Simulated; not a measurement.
# ZnAg

**The experiment.** The Crystallography Open Database holds a cell as deposited of cubic ZnAg (space group Pm-3m), temperature not stated (1963): a = 3.156 Å, 15.72 Å³/atom.

Computed with an electronic-structure code (plane waves, PAW, 420 eV cutoff): PBE, scalar-relativistic, no spin polarisation, Γ-centred 10×10×10 mesh, 0.05 eV Gaussian smearing; PAW files: the program's generated set soft_2.

Space group Pm-3m (No. 221). a = 3.183 Å, b = 3.183 Å, c = 3.183 Å, α = 90.00°, β = 90.00°, γ = 90.00°
| atom | site | symmetry | x | y | z |
| --- | --- | --- | --- | --- | --- |
| Zn | 1b | m-3m | 0.5000 | 0.5000 | 0.5000 |
| Ag | 1a | m-3m | 0.0000 | 0.0000 | 0.0000 |

The chain of runs began from a cell as deposited in COD, expanded in volume.

The cell above was scaled in volume, its shape and atoms being fixed by the lattice's symmetry. Energies are counted from the cell above.

The cell is relaxed to zero pressure at this level.

| V (Å³/atom) | ΔE (meV/atom) | P from the stress (GPa) |
| --- | --- | --- |
| 15.477 | 8.14 | 4.25 |
| 15.799 | 1.93 | 1.99 |
| 16.121 | 0.00 | 0.00 |
| 16.444 | 1.83 | -1.73 |
| 16.766 | 6.95 | -3.24 |

**Question.** Do the energies and the pressures agree? Compare −ΔE/ΔV between neighbouring points (1 meV/Å³ = 0.1602 GPa) with the mean of their pressures.

**Answer.** 
```tsv
interval (Å³/atom)	−ΔE/ΔV (GPa)	mean P (GPa)
15.48 to 15.80	3.1	3.1
15.80 to 16.12	1.0	1.0
16.12 to 16.44	-0.9	-0.9
16.44 to 16.77	-2.5	-2.5
```
They differ by 0.06 GPa at most.

**Question.** What do the two routes give for V0, B0 and B0′?

**Answer.** A third-order Birch–Murnaghan fit of the energies: V0 = 16.12 Å³/atom, B0 = 93 GPa, B0′ = 5.7. A polynomial of P in ln V, with B = −dP/d ln V at P = 0: V0 = 16.12 Å³/atom, B0 = 93 GPa, B0′ = 5.7.

B0·V0 = 93.3 GPa × 16.12 Å³ = 9.39 eV/atom sets the scale: near the minimum ΔE ≈ ½ B0 V0 x², with x = V/V0 − 1, and a pressure of 0.9 GPa squeezes the volume by about 1 %. At the ends of the curve: x = −4.0 % predicts 7.4 meV/atom and the run gives 8.1; x = +4.0 % predicts 7.6 meV/atom and the run gives 7.0. Compression costs more and expansion less than the parabola says, since the crystal stiffens as it shrinks; B0′ measures that.

**Against experiment.** PBE gives 3.183 Å and 16.12 Å³/atom, +2.6 % in volume (+0.9 % in length) from the database's cell. PBE usually overestimates volumes by a few per cent. The static lattice also lacks zero-point motion and thermal expansion, roughly 0.8 to 2.1 % in volume at 300 K (room temperature assumed) by Grüneisen's rule, γ·3k_BT/(B0·V0) with γ of 1 to 2.5, so its own overestimate is larger than the figure. The run is a metal.

The equation of state describes a moderately stiff metal whose resistance to compression rises quickly, with B0′ = 5.7. Both Zn and Ag bring filled d shells, so cohesion comes mainly from the delocalised s and p electrons, with some help from d hybridisation. On compression, the kinetic energy of the electron gas and the Pauli repulsion between the d shells grow faster than the attraction, which probably accounts for the asymmetry of the curve. The close match between energies and stresses shows that the curve is numerically consistent, but it doesn't test the functional, which both routes share. The slightly large cell suggests that PBE underbinds this metal a little, possibly in part because it lacks the dispersion attraction between the polarisable d shells.

ZnAg has the electron count of the Hume-Rothery β-phases, where band filling helps to select a bcc-type lattice. Uniform scaling of one ordered cell can't test that preference, nor whether the order survives against shear, site disorder or the competing hexagonal phase.

Cost: 5 of the runs behind this (PBE single point; inputs of 2 atoms) took 1.1 to 10 s of wall time each (median 1.2 s), on 2 threads of Arm Neoverse V1. Launch command: `dft run input.yaml --threads 2 --pin off --max-ram 2662MiB --backend cpu --events-out ev --progress --plain --runs-dir out`. The hosts were shared, so the times are rough. The program was a development build.
